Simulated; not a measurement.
The system is TiRh.

```
Rh Ti
1.0
     3.11520    0.00000    0.00000
     0.00000    3.11520    0.00000
     0.00000    0.00000    3.11520
Rh Ti
1 1
Direct
  0.00000 0.00000 0.00000
  0.50000 0.50000 0.50000
```

The cell comes from a database or a generator and needn't be the stable form of this composition.

* Program: an electronic-structure code
* Task: relaxation of cell and atoms
* Functional: PBEsol
* Dispersion: D4
* Potentials or basis: built-in PAW
* Cutoff: 420 eV (not typed: the program's choice for these potentials)
* k mesh: 9 × 9 × 9
* Occupations: fermi-dirac, width 0.05 eV
* Spin: no spin polarisation

At the start: volume 15.12 Å³/atom.

Task: Where does the relaxation end?

Result: It ends after 6 steps and the volume is 14.29 Å³/atom (-5.5 %); space group Pm-3m (No. 221, to 0.05 Å).

The path:
```tsv
step	energy change (eV)	largest force (eV/Å)	volume (Å³)
1	0.0000	0.0000	30.23
2	-0.0020	0.0000	27.08
3	-0.0584	0.0000	28.71
4	-0.0590	0.0000	28.58
5	-0.0590	0.0000	28.57
6	-0.0584	0.0000	28.57
```

Final structure:
```cif
data_structure
_symmetry_space_group_name_H-M 'P 1'
_symmetry_Int_Tables_number 1
_cell_length_a 3.0571
_cell_length_b 3.0571
_cell_length_c 3.0571
_cell_angle_alpha 90.000
_cell_angle_beta 90.000
_cell_angle_gamma 90.000
_cell_volume 28.57
loop_
_atom_site_label
_atom_site_type_symbol
_atom_site_fract_x
_atom_site_fract_y
_atom_site_fract_z
_atom_site_occupancy
Rh1 Rh 0.00000 0.00000 0.00000 1
Ti1 Ti 0.50000 0.50000 0.50000 1
```

Caveat: the plane-wave basis is chosen anew once the cell has moved, so the energies of steps on either side of that aren't comparable; pairwise dispersion overbinds metals, which lowers pressure and volume; the PAW data sets come from PBE, with cores solved anew for the run's functional, which leaves a small shift of forces and pressure.

Cost: the PBEsol+D4 cell relaxation behind this (2 atoms in its input) took 6.8 s of wall time on 2 threads of Arm Neoverse V1, with a peak memory of 0.31 GiB. Launch command: `dft run input.yaml --threads 2 --pin off --max-ram 5632MiB --backend cpu --events-out ev --progress --plain --runs-dir out`. The host was shared, and the program was a development build.
